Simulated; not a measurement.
**AlGaN$_{2}$: moving Ga off its site**

AlGaN$_{2}$, P3m1, a = 3.119 Å, c = 5.052 Å. The structure is a Materials Project entry; whether it is the stable form wasn't checked. The program: LDA, PAW, 420 eV, Γ-centred 12×12×6 mesh on 4 atoms, Gaussian smearing 0.05 eV; no spin polarisation.

```
Al Ga N
1.0
     3.11940    0.00000    0.00000
    -1.55970    2.70148    0.00000
     0.00000    0.00000    5.05209
Al Ga N
1 1 2
Direct
  0.00000 0.00000 0.99952
  0.66667 0.33333 0.49720
  0.66667 0.33333 0.11284
  0.00000 0.00000 0.62684
```

Atom 2 (Ga) moves by x along the unit vector (0.577, 0.577, 0.577), with its periodic images; all else is held. y is the free energy of the cell over the start, F the force along the path summed over the moved atoms.

```
 x (Å) y (meV) F (eV/Å)
-0.300        ?         ?
-0.225    404.6      3.51
-0.150    182.6      2.40
 0.000      0.0      0.00
 0.075     46.9     -1.26
 0.150    188.7     -2.52
 0.225    425.6     -3.79
 0.300    757.4     -5.05
```

Question: Fit y = c2 x² + c3 x³ + c4 x⁴ to the energies of the other rows, give the force constant, and predict energy and force of the missing row.

Answer: Least squares on the rows shown. y = 8282.3 x² + 923.90 x³ − 1603.5 x⁴. The force constant is 2 c2 = 16.6 eV/Å² (for all images moving together, not for a lone atom). The force −dy/dx at the missing row is 4.55 eV/Å (computed 4.51). At x = -0.300 the fit asked for gives 707.5 meV. The run gave 706.0 meV, so the fit is 1.5 meV too high, a small miss on the scale of the series.

Time and hardware: 8 of the runs behind this (LDA single point; inputs of 4 atoms) took 6.2 s to 2.3 min of wall time each (median 69 s), on 1 to 2 threads of AMD EPYC (Zen 3) or Intel Xeon at 2.5 GHz (Skylake/Cascade Lake). Launch command of the longest: `dft run input.yaml --threads 1 --pin off --max-ram 2560MiB --backend cpu --events-out ev --progress --plain --runs-dir out`. The hosts were shared with other jobs. The program was a development build.
